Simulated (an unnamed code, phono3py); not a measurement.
# GaAs (F-43m): lattice thermal conductivity, part 2 of 3

How well does the lattice of GaAs conduct heat?

Experimental results on record:
- thermal conductivity 45 W/m/K near room temperature (given in “Combining the AFLOW GIBBS and Elastic Libraries to efficiently and robustly screen thermo-mechanical properties of solids”, 2017, arXiv:1611.05714)

unnamed code; DFT LDA, scalar-relativistic, plane waves, PAW; PAW set soft_1.

So far. Step 2 (A first coarse run): The start is under -1.9 GPa at this level and looks like an insulator or semiconductor on this mesh. Step 4 (Relaxing to small residual forces and stress): The residual pressure is 0.0034 GPa, small enough for phonons. The relaxed cell has a = 5.603 Å (conventional setting).

## Step 5: Third-order constants on small settings

A small supercell and a short cutoff cost little, and show how far such settings carry.

input.yaml reads:

```yaml
crystal:
  lattice:
    - [0.0, 2.801563006, 2.801563006]
    - [2.801563006, 0.0, 2.801563006]
    - [2.801563006, 2.801563006, 0.0]
  atoms:
    - { symbol: Ga, position: [0.0, 0.0, 0.0] }
    - { symbol: As, position: [0.25, 0.25, 0.25] }
kpoints:
  mp_grid: { grid: [8, 8, 8] }
hamiltonian:
  xc: lda
  pseudopotentials: { kind: paw, paw: { folder: soft_1 }, xc_functional: pbe }
scf:
  occupations: { method: fixed }
  lower_state_search: "off"
output:
  eigenvalues: true
phonons:
  method: fd
  dielectric: true
  supercell: [2, 2, 2]
  temperatures: { t_max: 1000, t_step: 50 }
  qpath:
    path:
      - [[0.0, 0.0, 0.0], [-0.5, -0.5, 0.0], [-0.375, -0.375, 0.25]]
      - [[-0.375, 0.0, 0.375], [0.0, 0.0, 0.0], [0.0, 0.0, 0.5], [-0.5, -0.25, 0.25], [-0.5, -0.5, 0.0]]
    npoints: 10
  third_order: { supercell: [2, 2, 2], pair_cutoff: 2.576 }
  lattice_thermal_conductivity:
    qmesh: [11, 11, 11]
    temperatures: [100.0, 150.0, 200.0, 300.0, 400.0, 500.0, 600.0, 800.0]
    isotope_mass_variance:
      - { species: As, variance: 0.0 }
      - { species: Ga, variance: 0.0001971 }
```

The run is started by

```console
$ dft run input.yaml --threads 8 --pin off --max-ram 19456MiB --backend cpu --events-out ev --progress --plain --runs-dir out
```

Numbers of over 12 decimals in the logs are rounded to 6 here.

Output:

```text
Warning: phonons: the dynamical matrix that this run interpolates holds no multipole term above the dipole-dipole one, and a site of this crystal is no centre of inversion, so its interpolated transverse optical and acoustic branches and sound speeds can stay off near Gamma, and the density of states and the thermodynamics with them. What a run solves at a wave vector of phonons.qpoints, Gamma apart, where the deck admits one, is free of this, and under fd what a larger phonons.supercell samples
Warning: phonons.dielectric: true without phonons.rigid_motions: the static dielectric tensor ε⁰ will be withheld (ε∞, Z* and the rows of modes are given); for a crystal or a slab, whose only rigid motions are the translations, set phonons.rigid_motions: translations
[...]
Crystal: 16 atoms, lattice volume = 351.821 Å³
Basis set: ecut = 420 eV, 6855 PW (Γ)
Bands: 135, of which v1, the nominal top of the filled ones, is band 112 counted from 1 (111 counted from 0)
Symmetry: 192 space group operations
k-points: 8 of 64 (time reversal used)
[...]
SCF iter   1: F=—  HF=-67850.414543 eV  |F-HF|=—  |Δ(HF+E_count)|=         —  Δρ=2.35e-8  dr2=1.62e-12  ethr=1.00e-12  ⟨swp⟩=3.0  Hψ=2732  notcnv=0
[...]
SCF iter   2: F=-67850.414543 eV  HF=-67850.414543 eV  |F-HF|=0.00e0  |Δ(HF+E_count)|=    0.00e0  Δρ=1.22e-8  dr2=2.68e-13  ethr=1.00e-12  ⟨swp⟩=3.2  Hψ=2939  notcnv=0
SCF 1 converged in 2 iterations: F = -67850.414543 eV  dr2 = 2.68e-13
[...]
Crystal: 2 atoms, lattice volume = 43.978 Å³
Basis set: ecut = 420 eV, 869 PW (Γ), exchange–correlation on 54×54×54 points (8 copies of the dense FFT grid, shifted against one another)
Bands: 18, of which v1, the nominal top of the filled ones, is band 14 counted from 1 (13 counted from 0)
Symmetry: 24 space group operations
k-points: 95 of 512 (irreducible under 4 space group operations, time reversal used)
[...]
SCF iter   3: F=-8481.301819 eV  HF=-8481.301819 eV  |F-HF|=4.91e-11  |Δ(HF+E_count)|=  1.07e-10  Δρ=3.37e-7  dr2=1.96e-11  ethr=1.00e-12  ⟨swp⟩=3.0  Hψ=4312  notcnv=0
SCF 2 converged in 3 iterations: F = -8481.301819 eV  dr2 = 1.96e-11
[...]
DFPT response loops at Γ: preconditioner auto → none (the input reference at scf.mixing.eps_inf says where Resta's filter doesn't serve); β = 0.50; Broyden in place of MSR1
── the response to a field inside a basis, on 10×10×10 k-points: an SCF that follows is theirs, and a resumed run solves both again ──
Bands: 15, of which v1, the nominal top of the filled ones, is band 14 counted from 1 (13 counted from 0)
k-points: 110
[...]
Eigensolver: Dense (110 Hₖ)
SCF iter   1: F=—  HF=-8481.306255 eV  |F-HF|=—  |Δ(HF+E_count)|=         —  Δρ=1.97e-4  dr2=2.07e-5  ethr=1.00e-1
[...]
SCF iter   4: F=-8481.306247 eV  HF=-8481.306247 eV  |F-HF|=3.34e-8  |Δ(HF+E_count)|=   7.08e-8  Δρ=7.00e-6  dr2=1.53e-8  ethr=1.07e-9
SCF 1 converged in 4 iterations: F = -8481.306247 eV  dr2 = 1.53e-8
[...]
Symmetry: 2 space group operations
k-points: 24 of 64 (time reversal used)
[...]
SCF iter   8: F=-67850.414512 eV  HF=-67850.414512 eV  |F-HF|=1.46e-11  |Δ(HF+E_count)|=  4.37e-11  Δρ=2.51e-8  dr2=2.31e-12  ethr=1.00e-12  ⟨swp⟩=5.6  Hψ=16551  notcnv=0
SCF 2 converged in 8 iterations: F = -67850.414512 eV  dr2 = 2.31e-12
[...]
SCF iter   8: F=-67850.414509 eV  HF=-67850.414509 eV  |F-HF|=1.46e-11  |Δ(HF+E_count)|=  2.91e-11  Δρ=1.46e-8  dr2=9.22e-13  ethr=1.00e-12  ⟨swp⟩=5.4  Hψ=14893  notcnv=0
SCF 3 converged in 8 iterations: F = -67850.414509 eV  dr2 = 9.22e-13
[...]
SCF iter   3: F=-67850.414543 eV  HF=-67850.414543 eV  |F-HF|=1.02e-10  |Δ(HF+E_count)|=  1.16e-10  Δρ=9.77e-8  dr2=1.56e-11  ethr=1.00e-12  ⟨swp⟩=3.0  Hψ=3358  notcnv=0
SCF 4 converged in 3 iterations: F = -67850.414543 eV  dr2 = 1.56e-11
Symmetry: 48 space group operations
k-points: 13 of 64 (time reversal used)
[...]
SCF iter   3: F=-67850.414543 eV  HF=-67850.414543 eV  |F-HF|=1.89e-10  |Δ(HF+E_count)|=  1.31e-10  Δρ=1.62e-7  dr2=3.87e-11  ethr=1.00e-12  ⟨swp⟩=3.0  Hψ=5376  notcnv=0
SCF 5 converged in 3 iterations: F = -67850.414543 eV  dr2 = 3.87e-11
Symmetry: 6 space group operations
[...]
SCF iter   8: F=-67850.409832 eV  HF=-67850.409832 eV  |F-HF|=7.28e-11  |Δ(HF+E_count)|=   4.53e-9  Δρ=2.94e-7  dr2=3.33e-10  ethr=1.00e-12  ⟨swp⟩=3.7  Hψ=7839  notcnv=0
SCF 6 converged in 8 iterations: F = -67850.409832 eV  dr2 = 3.33e-10
[...]
SCF iter   9: F=-67850.399740 eV  HF=-67850.399740 eV  |F-HF|=2.18e-10  |Δ(HF+E_count)|=  3.93e-10  Δρ=2.14e-7  dr2=1.24e-10  ethr=1.00e-12  ⟨swp⟩=4.3  Hψ=11646  notcnv=0
SCF 7 converged in 9 iterations: F = -67850.399740 eV  dr2 = 1.24e-10
[...]
SCF iter   1: F=—  HF=-67850.411260 eV  |F-HF|=—  |Δ(HF+E_count)|=         —  Δρ=1.17e-3  dr2=1.71e-3  ethr=8.07e-7  ⟨swp⟩=2.0  Hψ=11828  notcnv=0  defer=412
[...]
SCF iter   1: F=—  HF=-67850.408922 eV  |F-HF|=—  |Δ(HF+E_count)|=         —  Δρ=1.40e-3  dr2=2.76e-3  ethr=1.18e-6  ⟨swp⟩=2.0  Hψ=12917  notcnv=0  defer=488
[...]
SCF iter   8: F=-67850.408140 eV  HF=-67850.408140 eV  |F-HF|=8.73e-11  |Δ(HF+E_count)|=   4.07e-9  Δρ=4.02e-7  dr2=5.72e-10  ethr=1.00e-12  ⟨swp⟩=4.0  Hψ=14200  notcnv=0
SCF 35 converged in 8 iterations: F = -67850.408140 eV  dr2 = 5.72e-10
[...]
SCF iter   8: F=-67850.410406 eV  HF=-67850.410406 eV  |F-HF|=2.91e-11  |Δ(HF+E_count)|=  2.47e-10  Δρ=1.86e-7  dr2=1.82e-10  ethr=1.00e-12  ⟨swp⟩=4.4  Hψ=11548  notcnv=0
SCF 36 converged in 8 iterations: F = -67850.410406 eV  dr2 = 1.82e-10
[...]
SCF iter   8: F=-67850.398350 eV  HF=-67850.398350 eV  |F-HF|=1.60e-10  |Δ(HF+E_count)|=  4.66e-10  Δρ=3.58e-7  dr2=6.71e-10  ethr=1.00e-12  ⟨swp⟩=3.2  Hψ=13467  notcnv=0
SCF 37 converged in 8 iterations: F = -67850.398350 eV  dr2 = 6.71e-10
[...]
SCF iter   8: F=-67850.403549 eV  HF=-67850.403549 eV  |F-HF|=8.73e-11  |Δ(HF+E_count)|=   3.38e-9  Δρ=3.80e-7  dr2=5.50e-10  ethr=1.00e-12  ⟨swp⟩=4.0  Hψ=21696  notcnv=0
SCF 38 converged in 8 iterations: F = -67850.403549 eV  dr2 = 5.50e-10
[...]
SCF iter   8: F=-67850.406142 eV  HF=-67850.406142 eV  |F-HF|=8.73e-11  |Δ(HF+E_count)|=   2.62e-9  Δρ=3.72e-7  dr2=5.68e-10  ethr=1.00e-12  ⟨swp⟩=3.6  Hψ=21851  notcnv=0
SCF 39 converged in 8 iterations: F = -67850.406142 eV  dr2 = 5.68e-10
[...]
SCF iter   8: F=-67850.405457 eV  HF=-67850.405457 eV  |F-HF|=4.37e-11  |Δ(HF+E_count)|=   5.86e-9  Δρ=3.99e-7  dr2=5.63e-10  ethr=1.00e-12  ⟨swp⟩=3.9  Hψ=14489  notcnv=0
SCF 40 converged in 8 iterations: F = -67850.405457 eV  dr2 = 5.63e-10
[...]
SCF iter   8: F=-67850.404288 eV  HF=-67850.404288 eV  |F-HF|=5.82e-11  |Δ(HF+E_count)|=   1.30e-9  Δρ=3.36e-7  dr2=5.70e-10  ethr=1.00e-12  ⟨swp⟩=3.4  Hψ=14459  notcnv=0
SCF 41 converged in 8 iterations: F = -67850.404288 eV  dr2 = 5.70e-10
SCF converged after 2 iterations
Free energy (F): -67850.414543 eV
[...]
Internal energy: -67850.414543 eV  (E = F + TS)
E sigma→0 (E₀):  -67850.414543 eV
Fermi energy:    7.975882 eV
[...]
--- Band table (eV; the first three rows and the last of 8) ---
  k-point 0: bands = [... 108 lower, 6.7903, 7.9759, 7.9759, 7.9759, 8.4656, 8.9005, 8.9005, 8.9005, ... 19 higher]
  k-point 1: bands = [... 108 lower, 6.9165, 6.9165, 7.7281, 7.7281, 9.0276, 9.5459, 9.5468, 9.5468, ... 19 higher]
  k-point 2: bands = [... 108 lower, 7.2686, 7.2686, 7.2686, 7.2686, 9.3675, 9.3675, 10.0766, 10.0766, ... 19 higher]
  k-point 7: bands = [... 108 lower, 6.6202, 6.6202, 6.6202, 6.6202, 10.9972, 10.9972, 10.9972, 10.9972, ... 19 higher]
--- Phonons: 2 displaced members + reference (amplitude 0.0025 Å, Σ member SCF iterations 16) ---
  symmetry images taken by strict's conditions (phonons.symmetry_images: auto; settled by the asymmetry read); asymmetry of the core-correction force 2.4e-7 eV/Å at the most on a site, 2.3e-6 eV/Å summed over every site of the supercell
  ASR residual: 5.974e-5 → 0.000e0 eV/Å²; symmetrization residual: 9.675e-6 eV/Å²
  largest component of a force at the reference: 6.3e-18 eV/Å
  ASR residual per site (eV/Å²): 3.65e-5 5.97e-5
  Γ frequencies (cm⁻¹): 0.00 0.00 0.00 269.02 269.02 269.02
  Unit cell's response to a homogeneous field: 3 representative field directions (Σ response iterations 15)
  ε∞ (high-frequency dielectric tensor):
       13.968239     0.000000    -0.000000
        0.000000    13.968239     0.000000
       -0.000000     0.000000    13.968239
  ε⁰ (static dielectric tensor): not given — the deck does not say what the cell's rigid motions are, and on a molecule in a box or a wire the rigid rotations would enter the sum over the modes at Γ. For a crystal or a slab, whose only rigid motions are the translations, set phonons.rigid_motions: translations.
  Born effective charges Z* (e; rows j = field, columns β = displacement):
    site 0:
         2.06041   -0.00000    0.00000
        -0.00000    2.06041    0.00000
        -0.00000    0.00000    2.06041
    site 1:
        -2.06041    0.00000   -0.00000
         0.00000   -2.06041   -0.00000
         0.00000   -0.00000   -2.06041
  Z* charge neutrality: 5.295e-5 e pre-enforcement
  solved inside a basis spanned on the 8×8×8 k-mesh, on 10×10×10 k-points transformed towards the longest dipole: ε∞ is read to err by 4.0e-2, Z* by 1.6e-2 e; Z* is corrected for what the basis lacks
  optical modes at Γ without the LO–TO term, one row a degenerate level:
      ω (cm⁻¹)  modes    IR ((D/Å)²/amu)
        269.02      3             8.1360
  optical modes at Γ + LO–TO along q̂ = [1.0000, 0.0000, 0.0000]:
      ω (cm⁻¹)  modes    IR ((D/Å)²/amu)
        269.02      2             5.4240
        285.99      1             2.7120
  optical modes at Γ + LO–TO along q̂ = [0.0000, 1.0000, 0.0000]:
      ω (cm⁻¹)  modes    IR ((D/Å)²/amu)
        269.02      2             5.4240
        285.99      1             2.7120
  optical modes at Γ + LO–TO along q̂ = [0.0000, 0.0000, 1.0000]:
      ω (cm⁻¹)  modes    IR ((D/Å)²/amu)
        269.02      2             5.4240
        285.99      1             2.7120
  density of states and harmonic sums: on the 20×20×20 q-mesh, interpolated from the force constants of a 2×2×2 supercell (with the dipole–dipole term)
  largest difference from the sums on the solved wave vectors: F 6.58e-2 eV, S 9.81e-5 and C_V 3.23e-5 eV/K
  zero-point energy: 0.067736 eV/cell   skipped modes (ω ≤ 0): 3   left out of the sums: 6.25e-5 of the cell's modes: C_V's classical limit lies that fraction below 3 k_B per atom; for a crystal, a wire or a layer, F and S can be off by more, and a phonons.interpolated_qmesh denser along its periods is the remedy for the sampling
--- Third-order force constants: 36 member SCFs in a 2×2×2 supercell (pair cutoff 2.576 Å, amplitude 0.03 Å, SCF threshold 1.00e-9 eV, Σ member SCF iterations 290) ---
[...]
26 force-constant blocks with the first atom in the home cell, fitted with 10 parameters over 4 symmetry orbits; no atom triplet left out
  sum-rule residual: 4.510e-1 → 1.596e-14 eV/Å³; symmetrization residual: 1.400e-2 eV/Å³; largest sum-rule correction relative to its orbit: 5.649e-2, on the orbit of the block of home site 0 with site 1 of cell (-1, 0, 0) and site 0 of cell (0, 0, 0), whose norm before the correction was 2.736e1 eV/Å³
--- Lattice thermal conductivity: 11×11×11 mesh (56 irreducible points), tetrahedron method ---
  three-phonon and isotope scattering only; four-phonon, boundary and, in a metal, phonon-electron scattering are left out
  each conductivity is what the modes' populations carry and what the coherences between them add
  conductivity (a third of the tensor's trace), W/(m K), in the relaxation-time approximation and from the full solution:
       T (K)   relaxation time   full solution  iterations             ending  least Ritz value
      100.00           97.2466        101.6229           7          converged          7.008e-1
      150.00           61.7149         64.4605           7          converged          7.029e-1
      200.00           45.4747         47.6050           7          converged          6.999e-1
      300.00           30.0182         31.5245           7          converged          6.941e-1
      400.00           22.4830         23.6523           7          converged          6.902e-1
      500.00           17.9973         18.9533           7          converged          6.876e-1
      600.00           15.0157         15.8241           7          converged          6.856e-1
      800.00           11.2941         11.9119           7          converged          6.830e-1
```

The job ended after 9 min (8 threads of Arm Neoverse V2, shared host; peak memory 2.9 GiB; 68 min of CPU time).

Numbers from this step:

```
Γ frequencies                              : 0, 0, 0, 269.0, 269.0, 269.0 cm⁻¹ (negative: imaginary)
lowest frequency on the path               : 0 cm⁻¹
zero-point energy                          : 0.06774 eV/cell
point group                                : -43m
highest frequency                          : 286 cm⁻¹
Debye temperature from the second moment   : 372 K
κ at 300 K (relaxation time)               : 30.02 W/m/K
κ at 300 K (full solution)                 : 31.52 W/m/K
dipole term                                : run
mean free path at half of κ                : 70.8 nm
share of κ above the three lowest branches : 0.055
third-order blocks                         : 26
periodic aliases dropped                   : 0
largest relative sum-rule correction       : 0.05649
displaced cells, third order               : 36
```

W/m/K. Kappa, by row:

| T (K) | RTA xx | RTA yy | RTA zz | full xx | full yy | full zz | coherence part xx | coherence part yy | coherence part zz | ending | iterations | least Ritz value |
| --- | --- | --- | --- | --- | --- | --- | --- | --- | --- | --- | --- | --- |
| 100 | 97.25 | 97.25 | 97.25 | 101.6 | 101.6 | 101.6 | 0.006457 | 0.006457 | 0.006457 | converged | 7 | 0.701 |
| 150 | 61.71 | 61.71 | 61.71 | 64.46 | 64.46 | 64.46 | 0.01254 | 0.01254 | 0.01254 | converged | 7 | 0.703 |
| 200 | 45.47 | 45.47 | 45.47 | 47.61 | 47.61 | 47.61 | 0.0175 | 0.0175 | 0.0175 | converged | 7 | 0.7 |
| 300 | 30.02 | 30.02 | 30.02 | 31.52 | 31.52 | 31.52 | 0.02533 | 0.02533 | 0.02533 | converged | 7 | 0.694 |
| 400 | 22.48 | 22.48 | 22.48 | 23.65 | 23.65 | 23.65 | 0.03181 | 0.03181 | 0.03181 | converged | 7 | 0.69 |
| 500 | 18 | 18 | 18 | 18.95 | 18.95 | 18.95 | 0.0376 | 0.0376 | 0.0376 | converged | 7 | 0.688 |
| 600 | 15.02 | 15.02 | 15.02 | 15.82 | 15.82 | 15.82 | 0.04295 | 0.04295 | 0.04295 | converged | 7 | 0.686 |
| 800 | 11.29 | 11.29 | 11.29 | 11.91 | 11.91 | 11.91 | 0.05275 | 0.05275 | 0.05275 | converged | 7 | 0.683 |

This rung gives 30.0 W/(m K) at 300 K by relaxation time, but with 16 atoms, 1 neighbour distance inside the cutoff and a 11×11×11 mesh it is a test, not the conductivity of the crystal.

(Part 2 of 3 ends here.)

[Logs are printed without paths, hosts, clocks, repeated set-up lines and the standing remarks that a program may print on its own settings, such as how far it seeks lower states.]

[Hosts, paths, dates, database ids (printed as entryN), source tags and the programs' standing remarks are cut or masked in the printed files.]

[A step with changed settings may run another functional than the one named; its input shows which.]
